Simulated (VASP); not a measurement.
BaFeO3:

```
CELL_PARAMETERS angstrom
4.02000 0.00000 0.00000
0.00000 4.02000 0.00000
0.00000 0.00000 4.02000
ATOMIC_POSITIONS crystal
Ba 0.00000 0.00000 0.00000
Fe 0.50000 0.50000 0.50000
O 0.50000 0.50000 0.00000
O 0.00000 0.50000 0.50000
O 0.50000 0.00000 0.50000
```

```yaml
Program: VASP 6.6.1
Task: relaxation of cell and atoms
Functional: PBE
Potentials_or_basis: VASP PAW PBE potentials, release 64 (Ba_sv, Fe, O)
Cutoff: 520 eV
k_mesh: 8 × 8 × 8
Occupations: gaussian, width 0.1 eV
Spin: collinear spin, ferromagnetic start
Starting_moments: "[0.0, 3.0, 0.0, 0.0, 0.0] μB"
```

At the start: pressure -4.6 GPa; volume 12.99 Å³/atom.

Task: Where does the relaxation end?

Result: Over 3 steps the energy falls by 6.7 meV/atom and the volume is 12.54 Å³/atom (-3.5 %); space group Pm-3m (No. 221, to 0.05 Å); moment 3.72 μB per cell.

The path:
```csv
step,energy change (eV),largest force (eV/Å),pressure (GPa),volume (Å³)
1,0.0000,0.0000,-4.62,64.96
2,-0.0239,0.0000,2.65,61.50
3,-0.0334,0.0000,-0.07,62.69
```

Final structure:
```
Ba Fe O
1.0
     3.97244    0.00000    0.00000
     0.00000    3.97244    0.00000
     0.00000    0.00000    3.97244
Ba Fe O
1 1 3
Direct
  0.00000 0.00000 0.00000
  0.50000 0.50000 0.50000
  0.50000 0.50000 0.00000
  0.00000 0.50000 0.50000
  0.50000 0.00000 0.50000
```

Caveat: a cell with one magnetic atom can't hold antiferromagnetic order, which such compounds often take.

The PBE cell relaxation behind this (5 atoms in its input) needed 1.8 min of wall time on 4 MPI ranks of Intel Xeon Platinum 8259CL (Skylake/Cascade Lake). Command: `mpirun -np 4 vasp_std > vasp.out`. The host was shared with other jobs.
